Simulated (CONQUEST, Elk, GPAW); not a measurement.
Cost and result for the bulk modulus of Cu

It takes space group Fm-3m (No. 225, cubic). The conventional cell has a = 3.615 Å, b = 3.615 Å, c = 3.615 Å, α = 90.00°, β = 90.00°, γ = 90.00°. Cu (site symmetry m-3m) has 12 Cu at 2.56 Å as nearest neighbours.

```tsv
rung	level	program and potentials	cutoff (eV)	k mesh	smearing	core time	chip	bulk modulus (GPa)	notes
non-local van der Waals functional	optB88-vdW	GPAW, GPAW PAW data sets (gpaw-data 1.2.1)	600	13 × 13 × 13	fermi-dirac 0.05	52 s	Arm Neoverse V1	127.8	potentials made for PBE
GGA	WC	GPAW, PAW data sets generated for this functional	600	13 × 13 × 13	fermi-dirac 0.05	54 s	Arm Neoverse V2	162.8	-
GGA + dispersion	BLYP+D3(BJ)	GPAW, PAW data sets generated for this functional	600	13 × 13 × 13	fermi-dirac 0.05	62 s	Arm Neoverse V1	173.6	-
non-local van der Waals functional	C09-vdW	GPAW, GPAW PAW data sets (gpaw-data 1.2.1)	600	13 × 13 × 13	fermi-dirac 0.05	65 s	Arm Neoverse V1	150.1	potentials made for PBE
GGA + dispersion	PBEsol+D4	GPAW, PAW data sets generated for this functional	600	13 × 13 × 13	fermi-dirac 0.05	66 s	Arm Neoverse V2	178.4	-
GGA + dispersion	PBE+D3(BJ)	GPAW, GPAW PAW data sets (gpaw-data 1.2.1)	600	13 × 13 × 13	fermi-dirac 0.05	70 s	Arm Neoverse V1	164.0	-
GGA	PW91	GPAW, PAW data sets generated for this functional	600	13 × 13 × 13	fermi-dirac 0.05	72 s	Arm Neoverse V1	138.9	-
GGA	PBEint	GPAW, PAW data sets generated for this functional	600	13 × 13 × 13	fermi-dirac 0.05	76 s	Arm Neoverse V1	154.7	-
GGA	SOGGA	GPAW, PAW data sets generated for this functional	600	13 × 13 × 13	fermi-dirac 0.05	79 s	Arm Neoverse V1	165.5	-
GGA + dispersion	RPBE+D4	GPAW, the program's PAW data sets (release 1.2.1) made for this functional	600	13 × 13 × 13	fermi-dirac 0.05	80 s	Arm Neoverse V1	165.2	-
GGA	PBE	Elk, all-electron APW+lo, large basis	-	13 × 13 × 13	fermi-dirac 0.05	-	Arm Neoverse V1	(a)	-
GGA	PBE	CONQUEST, PseudoDojo NC PBE, SZP, grid of 32 × 32 × 40 points	-	10 × 10 × 7	fermi-dirac 0.05	-	Intel Xeon Platinum 8259CL Skylake/Cascade Lake	135.9	atomic basis; cell of 2 atoms
```

Times are single runs on shared hosts and different chips, so they are rough; meshes, cutoffs and the tasks' sizes weigh on the time. Task: equation of state. All rows: no spin polarisation. Smearing widths are in eV. The cell comes from a database and isn't always the measured one. For a metal such meshes aren't converged. Meshes differ between rows, which moves values too. Meshes are those of the run's cell of 1 atom unless a note names another. Runs on faulty files, with rough fits or with known faults for this quantity aren't shown. No row holds spin-orbit coupling.

Problem. Estimate the value left out from the other rows.

Solution. (a) 142.0 GPa.
